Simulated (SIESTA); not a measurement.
Crystal: GeSe.

```xyz
2
Lattice="0.0000 2.8085 2.8085 2.8085 0.0000 2.8085 2.8085 2.8085 0.0000" Properties=species:S:1:pos:R:3 pbc="T T T"
Se    2.8085    2.8085    2.8085
Ge    0.0000    0.0000    0.0000
```

Measurements of this composition are mostly on another form, of space group No. 62.

| Item | Value |
| --- | --- |
| Program | SIESTA 5.4.2 |
| Task | relaxation of cell and atoms |
| Functional | PBE |
| Potentials or basis | PseudoDojo 0.4 standard (PBE files) |
| Basis | SZ (energy shift 0.002 Ry) |
| Grid cutoff | 1200 Ry |
| Energy shift | 0.002 Ry |
| k mesh | 6 × 6 × 6 |
| Occupations | fermi-dirac, width 0.05 eV |
| Spin | no spin polarisation |

At the start: pressure 12.5 GPa; volume 22.15 Å³/atom.

**Question.** Where does the relaxation end?

**Answer.** Over 4 steps the energy falls by 129.3 meV/atom and the volume is 25.88 Å³/atom (+16.8 %); space group Fm-3m (No. 225, to 0.05 Å).

Step by step:
| step | energy change (eV) | largest force (eV/Å) | pressure (GPa) | volume (Å³) |
| --- | --- | --- | --- | --- |
| 1 | 0.0000 | 0.0000 | 12.47 | 44.30 |
| 2 | -0.1107 | 0.0000 | 8.77 | 45.97 |
| 3 | -0.2548 | 0.0000 | 1.26 | 50.79 |
| 4 | -0.2587 | 0.0000 | 0.04 | 51.76 |

Final structure:
```
CELL_PARAMETERS angstrom
0.00011 2.95797 2.95797
2.95797 0.00011 2.95797
2.95797 2.95797 0.00011
ATOMIC_POSITIONS crystal
Se 0.50000 0.50000 0.50000
Ge 0.00000 0.00000 0.00000
```

Caveat: the basis has no polarisation orbitals; the volume moved by over 15 %; the basis of atomic orbitals isn't converged, which shifts pressures, moduli and gaps.

Cost: the PBE cell relaxation behind this (2 atoms in its input) took 68 s of wall time on one thread of Arm Neoverse V1. The host was shared with other jobs.
